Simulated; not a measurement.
# Random displacements in ZrO$_{2}$

The calculation used DFT PBEsol, scalar-relativistic, plane waves, PAW. Cutoff 300 eV, Γ-centred 6×6×6 k-points, Gaussian smearing of 0.05 eV. No spin polarisation. Energies are free energies at this smearing, counted from the undisturbed cell; pressure is positive in compression.

The starting cell (as given, not relaxed at this level; this form isn't the usual structure):

```
Zr O
1.0
     5.07000    0.00000    0.00000
     0.00000   -5.07000    0.00000
     0.00000    0.00000   -5.07000
Zr O
4 8
Direct
  0.00000 0.50000 0.50000
  0.50000 0.00000 0.50000
  0.50000 0.50000 0.00000
  0.00000 0.00000 0.00000
  0.25000 0.25000 0.25000
  0.75000 0.75000 0.25000
  0.75000 0.25000 0.75000
  0.25000 0.75000 0.75000
  0.75000 0.75000 0.75000
  0.25000 0.25000 0.75000
  0.25000 0.75000 0.25000
  0.75000 0.25000 0.25000
```

After a displacement of all atoms with no net shift and a strain of the cell, the run gives ΔE = 72.9 meV/atom; stress (xx, yy, zz, yz, xz, xy; compression positive) (14.86, -0.97, 20.83, -4.40, 3.66, 4.61) GPa; gap on the mesh 2.93 eV.

| atom | Fx (eV/Å) | Fy | Fz |
| --- | --- | --- | --- |
| Zr1 | -0.982 | -0.245 | -0.493 |
| Zr2 | 1.179 | 0.702 | 0.134 |
| Zr3 | 0.448 | -0.453 | 0.195 |
| Zr4 | -1.391 | -0.043 | -0.303 |
| O5 | 0.462 | 0.215 | 0.061 |
| O6 | -1.166 | 0.109 | 0.118 |
| O7 | -0.457 | -0.024 | 0.070 |
| O8 | -1.056 | 0.710 | 1.353 |
| O9 | 1.298 | -0.140 | -0.077 |
| O10 | 0.391 | -0.918 | 0.223 |
| O11 | 1.516 | 0.075 | -0.967 |
| O12 | -0.243 | 0.011 | -0.314 |

Problem. Which displacements (Å, in the unstrained cell) and strain were applied?

Solution.
```tsv
atom	ux	uy	uz
Zr1	0.01	-0.02	0.05
Zr2	-0.05	-0.06	-0.02
Zr3	0.05	0.03	-0.02
Zr4	0.05	0.04	0.04
O5	-0.04	-0.01	0.00
O6	0.03	0.01	0.01
O7	0.01	0.02	0.04
O8	0.06	-0.02	-0.06
O9	-0.06	0.01	-0.01
O10	0.00	0.03	-0.05
O11	-0.07	-0.03	0.00
O12	0.02	-0.02	0.02
```
Strain (Voigt, engineering shear): (-0.0166, 0.0172, -0.0304, 0.0346, -0.0411, -0.0521).

Cost: 1 run of about 0.96 core-minutes, on Arm Neoverse V1 (shared hosts).